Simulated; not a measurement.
Debugging a calculation of BN

The input below was meant for crystalline BN, with PBE, plane waves and PAW.

```yaml
crystal:
  lattice:
    - [0.0, 3.49531583, 2.16609124]
    - [1.2516321, 0.0, 2.16609124]
    - [1.2516321, 3.49531583, 0.0]
  atoms:
    - { symbol: B, position: [4.865e-05, 4.865e-05, 0.99995135] }
    - { symbol: "N", position: [0.66665134, 0.66665134, 0.33334866] }
basis:
  ecutwfc: 420
kpoints:
  mp_grid: { grid: [12, 12, 12] }
hamiltonian:
  xc: optb88
scf:
  occupations: { method: gaussian, width: 0.02 }
output:
  forces: true
  stress: true
  eigenvalues: true
```

Command:

```bash
dft run input.yaml --threads 1 --pin off --max-ram 2560MiB --backend cpu --events-out ev --progress --plain --runs-dir out
```

Output, shortened:

```text
Error: YAML parse error: error: line 14 column 7: hamiltonian.xc: unknown variant `optb88`, expected one of `lda`, `lda-pw`, `pw92`, `pbe`, `pbesol`, `rpbe`, `revpbe`, `blyp`, `pbe0`, `revpbe0`, `b3lyp`, `b3lyp5`, `hse06`, `wpbeh`, `hiss`, `lc_wpbe`, `cam_b3lyp`, `hf`, `r2scan`, `r2scanh`, `r2scan0`, `r2scan50`
  --> <input>:14:7
   |
12 |   mp_grid: { grid: [12, 12, 12] }
13 | hamiltonian:
14 |   xc: optb88
   |       ^ hamiltonian.xc: unknown variant `optb88`, expected one of `lda`, `lda-pw`, `pw92`, `pbe`, `pbesol`, `rpbe`, `revpbe`, `blyp`, `pbe0`, `revpbe0`, `b3lyp`, `b3lyp5`, `hse06`, `wpbeh`, `hiss`, `lc_wpbe`, `cam_b3lyp`, `hf`, `r2scan`, `r2scanh`, `r2scan0`, `r2scan50`
15 | scf:
16 |   occupations: { method: gaussian, width: 0.02 }
   |
```

Problem. What is the cause?
A. Starting moments without spin polarisation
B. An unconverged density accepted at the iteration limit
C. A charge on a gapped cell under fixed occupations
D. Two atoms' positions swapped
E. A functional's name that the program doesn't know

Solution. E. The name isn't in the program's list. The cure is a listed name.

Fix:

```diff
 hamiltonian:
-  xc: optb88
+  xc: pbe
```

The mended run converges, with a pressure of 3.23 GPa, a largest force of 0.010 eV/Å, a gap on the mesh of 3.85 eV.

The mended run took 7.4 s on 1 thread of Arm Neoverse V1, with other jobs on the host, peak memory 0.34 GiB.

This form isn't the usual stable structure of the compound.